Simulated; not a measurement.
**AlN under changes of volume**

One of the cells (10.451 Å³/atom); the others are scaled copies at fixed shape and fractional positions:

```
CELL_PARAMETERS angstrom
3.11300 0.00000 0.00000
-1.55650 2.69594 0.00000
0.00000 0.00000 4.98100
ATOMIC_POSITIONS crystal
Al 0.66667 0.33333 0.50000
Al 0.33333 0.66667 0.00000
N 0.66667 0.33333 0.88000
N 0.33333 0.66667 0.38000
```

- Program: an electronic-structure code
- Functional: r2SCAN
- Potentials or basis: all-electron LAPW, scalar-relativistic
- Cutoff: 346 eV (chosen from the basis error)
- Basis error allowed: 0.002 eV/atom
- k mesh: 10 × 10 × 6
- Occupations: fermi-dirac, width 0.05 eV
- Spin: no spin polarisation

```csv
volume (Å³/atom),energy over the lowest point (meV/atom),pressure (GPa),gap on the mesh (eV),largest force (eV/Å)
9.824,23.46,13.6,5.47,0.175
10.033,9.26,8.3,5.27,0.156
10.242,1.65,3.5,5.07,0.139
10.451,0.00,-0.9,4.89,0.123
10.660,?,?,?,?
10.869,12.41,-8.4,4.53,0.093
11.078,25.53,-11.6,4.36,0.080
```

Task: What does the run at 10.660 Å³/atom give?

Result: Energy over the lowest point 3.74 meV/atom; pressure -4.8 GPa; gap on the mesh 4.70 eV; largest force 0.107 eV/Å.

Worked out: A Birch-Murnaghan fit of order 3 (a polynomial in V^(-2/3)) to the other rows has its minimum at 10.41 Å³/atom with B0 = V·E''(V) = 211 GPa and B' = 3.9 at fixed shape and positions, which overstates the stiffness. It gives 3.75 meV/atom at 10.660 Å³/atom, against the run's 3.74, and -dE/dV = -4.8 GPa, against -4.8. A straight line through the other rows of the gap, of slope -9.23 eV per unit of ln V (its deformation potential), gives 4.71 eV, against the run's 4.70.

Energies are extrapolated to zero smearing.

A mesh can miss the band edges.

Time and hardware: 7 timed runs behind this (r2SCAN single point; inputs of 4 atoms) took 22 to 25 s of wall time each (median 25 s), on 2 threads of AMD EPYC 7R43 (Zen 3). Launch command: `dft run input.yaml --threads 2 --pin off --max-ram 6144MiB --backend cpu --events-out ev --progress --plain --runs-dir out`. The hosts were shared, and the program was a development build.
